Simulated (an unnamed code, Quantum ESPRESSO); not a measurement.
Given: the input of a run of the unnamed code on NiTe2 (Melonite).

Contents of input.yaml:

```yaml
crystal:
  lattice:
    - [3.861, 0.0, 0.0]
    - [-1.9305, 3.343724084, 0.0]
    - [0.0, 0.0, 5.297]
  atoms:
    - { symbol: Te, position: [0.6666666667, 0.3333333333, 0.75] }
    - { symbol: Te, position: [0.3333333333, 0.6666666667, 0.25] }
    - { symbol: Ni, position: [0.0, 0.0, 0.0], spin: 1.0 }
kpoints:
  mp_grid: { grid: [8, 8, 5] }
scf:
  occupations: { method: fermi_dirac, width: 0.05 }
hamiltonian:
  xc: pbesol
  pseudopotentials: { kind: all_electron, lapw: { basis_error: 0.001 } }
magnetization:
  spin_polarized: true
output:
  forces: true
  stress: true
  eigenvalues: true
  populations: true
```

Potentials or basis: all-electron LAPW, scalar-relativistic.

Launch:

```sh
$ dft run input.yaml --threads 4 --pin off --max-ram 12288MiB --backend cpu --events-out ev --progress --plain --runs-dir out
```

Question: Set up the same calculation for Quantum ESPRESSO 7.5. Potentials or basis there: GBRV 1.5 PBEsol, cutoff 612 eV.

Answer: As run (cutoffs and basis follow the program's own potentials, and thresholds, step limits or extra output files can differ):

pw.in

```
&CONTROL
  calculation = 'scf'
  prefix = 'pwscf'
  outdir = './tmp'
  pseudo_dir = './pseudo'
  tprnfor = .true.
  tstress = .true.
  disk_io = 'low'
/
&SYSTEM
  ibrav = 0
  celldm(1) = 8
  nat = 3
  ntyp = 2
  ecutwfc = 45
  ecutrho = 360
  nbnd = 25
  occupations = 'smearing'
  smearing = 'fd'
  degauss = 0.00367493
  nspin = 2
  starting_magnetization(1) = 0
  starting_magnetization(2) = 0.0556
/
&ELECTRONS
  conv_thr = 6d-10
  electron_maxstep = 120
  mixing_beta = 0.3
/
ATOMIC_SPECIES
Te   127.6000 te_pbesol_v1.uspp.F.UPF
Ni    58.6934 ni_pbesol_v1.4.uspp.F.UPF
CELL_PARAMETERS alat
  0.9120290708975   0.0000000000000   0.0000000000000
 -0.4560145354488   0.7898403443844   0.0000000000000
  0.0000000000000   0.0000000000000   1.2512349102678
ATOMIC_POSITIONS crystal
Te     0.6666666667    0.3333333333    0.7500000000
Te     0.3333333333    0.6666666667    0.2500000000
Ni     0.0000000000    0.0000000000    0.0000000000
K_POINTS automatic
8 8 5 0 0 0
```

File pp_density.in:

```
&INPUTPP
  prefix = 'pwscf'
  outdir = './tmp'
  filplot = 'density.dat'
  plot_num = 0
/
&PLOT
  nfile = 1
  filepp(1) = 'density.dat'
  iflag = 3
  output_format = 6
  fileout = 'density.cube'
/
```

File pp_potential.in:

```
&INPUTPP
  prefix = 'pwscf'
  outdir = './tmp'
  filplot = 'potential.dat'
  plot_num = 11
/
&PLOT
  nfile = 1
  filepp(1) = 'potential.dat'
  iflag = 3
  output_format = 6
  fileout = 'potential.cube'
/
```

The input pp_spin.in:

```
&INPUTPP
  prefix = 'pwscf'
  outdir = './tmp'
  filplot = 'spin.dat'
  plot_num = 6
/
&PLOT
  nfile = 1
  filepp(1) = 'spin.dat'
  iflag = 3
  output_format = 6
  fileout = 'spin.cube'
/
```

Potentials or basis: GBRV 1.5 PBEsol.

Command:

```console
$ OMP_NUM_THREADS=1 mpirun -n 2 pw.x -nk 2 -in pw.in > pw.out
$ OMP_NUM_THREADS=1 mpirun -n 1 pp.x -in pp_density.in > pp_density.out
$ OMP_NUM_THREADS=1 mpirun -n 1 pp.x -in pp_potential.in > pp_potential.out
$ OMP_NUM_THREADS=1 mpirun -n 1 pp.x -in pp_spin.in > pp_spin.out
```

Both were run:

|  | unnamed code | Quantum ESPRESSO |
| --- | --- | --- |
| Pressure | -3.1 GPa | -2.3 GPa |
| Net moment | 0.00 μB per cell | 0.00 μB per cell |
| Absolute moment | 0.00 μB per cell | 0.00 μB per cell |

Where the unnamed code's input types no cutoff or centring, it takes its own default and a Γ-centred mesh.

The magnetic state is the one that the start led to; the real crystal's order can differ.

Pressure is positive in compression.

Wall time with 3 atoms in the input: PBEsol single point in the unnamed code, 23 s on 4 threads of Arm Neoverse V2. The hosts were shared, and the unnamed code was a development build.
